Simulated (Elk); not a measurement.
Crystal: ZnO (zincite).

```
Zn O
1.0
     3.24931    0.00000    0.00000
    -1.62465    2.81398    0.00000
     0.00000    0.00000    5.20571
Zn O
2 2
Direct
  0.66667 0.33333 0.00000
  0.33333 0.66667 0.50000
  0.33333 0.66667 0.87901
  0.66667 0.33333 0.37901
```

Base run:

```yaml
Program: Elk 11.2.3 (patched build)
Functional: TB-mBJ
Potentials_or_basis: APW+lo
rgkmax: 8
k_mesh: 9 × 9 × 5
Occupations: fermi-dirac, width 0.05 eV
Spin: no spin polarisation
```

Its results: band gap on the k mesh 2.60 eV, direct.

Question: The run is repeated on the same cell with these changes: functional from TB-mBJ to LDA. What comes out?

Answer: Band gap on the k mesh 0.74 eV, direct.

Caveats: this is a model potential without an energy functional, so only levels have meaning (some runs).

Not every run made on this cell is shown here.

Wall time of the runs with 4 atoms in the input: LDA band structure, 66 s; TB-mBJ band structure, 4.2 min. They ran on 8 threads of Arm Neoverse V2. Launch command: `OMP_NUM_THREADS=8 elk`. Each time covers all that its run computed. The hosts were shared, so the times are rough.
